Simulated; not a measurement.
Gradients around a point defect in BaTiO3 with Hf replacing Ti

Defect: Hf replacing Ti, neutral cell, 20 atoms; a supercell of BaTiO3 (cubic perovskite type, Pm-3m) built from a measured structure from the Crystallography Open Database (COD), with all atoms left at the host's positions.

Space group Im-3m (No. 229); a = 8.0120 Å.

| site | Wyckoff | site symmetry | x | y | z |
| --- | --- | --- | --- | --- | --- |
| Ba | 8c | .-3m | 0.2500 | 0.2500 | 0.2500 |
| Hf | 2a | m-3m | 0.0000 | 0.0000 | 0.0000 |
| Ti | 6b | 4/mm.m | 0.0000 | 0.0000 | 0.5000 |
| O9 | 12e | 4m.m | 0.2500 | 0.0000 | 0.0000 |
| O10 | 12d | -4m.2 | 0.2500 | 0.0000 | 0.5000 |

One atom of each set is listed; the run and its k-mesh use a cell of 20 atoms with edges of 6.94, 6.94, 6.94 Å.

Computed with an electronic-structure code: DFT, PBE, plane waves and PAW, scalar-relativistic, 420 eV cutoff, Γ-centred 3×3×3 k-points, Fermi–Dirac smearing 0.01 eV.

C_Q = eQV_zz/h, which is 24.18 MHz for Q = 1 b and V_zz = 10²¹ V/m²; η = (V_xx − V_yy)/V_zz.

Moments used: Q(177Hf) = 3365 mb; Q(17O) = -25.58 mb; Q(137Ba) = 236.0 mb; Q(47Ti) = 302.0 mb.

The last gradient column comes from a run on the pure host: its own cell of 5 atoms at the same lattice, PBE, 8×8×8 k-points, atoms as given. Small differences can come from the two k-meshes.

Task: List the sites by distance from the defect with their parameters.

Result: The run is not spin-polarised.

```csv
site,atoms alike,distance (Å),V_zz (10²¹ V/m²),η,C_Q (MHz),V_zz (η) in the pure host
Hf,1,0.00,0.00,–,0,Ti 0.00
O9,6,2.00,0.63,0.00,-0.390,2.60 (0.00)
Ba,4,3.47,0.76,0.00,4.34,0.00
Ti,3,4.01,-0.86,0.00,-6.26,0.00
O10,6,4.48,2.52,0.00,-1.56,2.60 (0.00)
```

Against the pure host, among the host's own atoms, the gradient tensor moves most on O9 at 2.00 Å, by 1.97 along its most changed direction (V_zz from 2.60 to 0.63); on O10, the farthest listed (4.48 Å), it moves by 0.08.

The impurity has 6 O at 2.00 Å.

The defect repeats with the cell of 20 atoms, so it feels its images. Ba, Ti and O10 lie about as near to a second image as to the first, so V_zz and η there (zeros too) aren't those beside a lone defect. This high-symmetry form of BaTiO3 is unstable when cold, to polar off-centring of Ti. The symmetry of the cell holds that distortion back, wholly or in part, and it would change the field gradients, the more the larger the distortion. Without spin–orbit coupling the gradients at and beside Hf can be off by some per cent, at some sites by more. The cell keeps the host's lattice, and with the defect in it the PBE pressure is 9 GPa. The neighbours have not yet relaxed around the defect (largest force 2.3 eV/Å), and relaxing can change the values around it severalfold.

Cost: of two timed runs behind this (inputs of 5 to 20 atoms), the shorter needed 11 s of wall time and the longer 13 s, on one thread of Arm Neoverse N1 or Intel Xeon Platinum 8488C (Sapphire Rapids). Launch command: `dft run input.yaml --threads 1 --pin off --max-ram 3072MiB --backend cpu --events-out ev --progress --plain --runs-dir out`. The machines were shared with other jobs. The program was a development build.
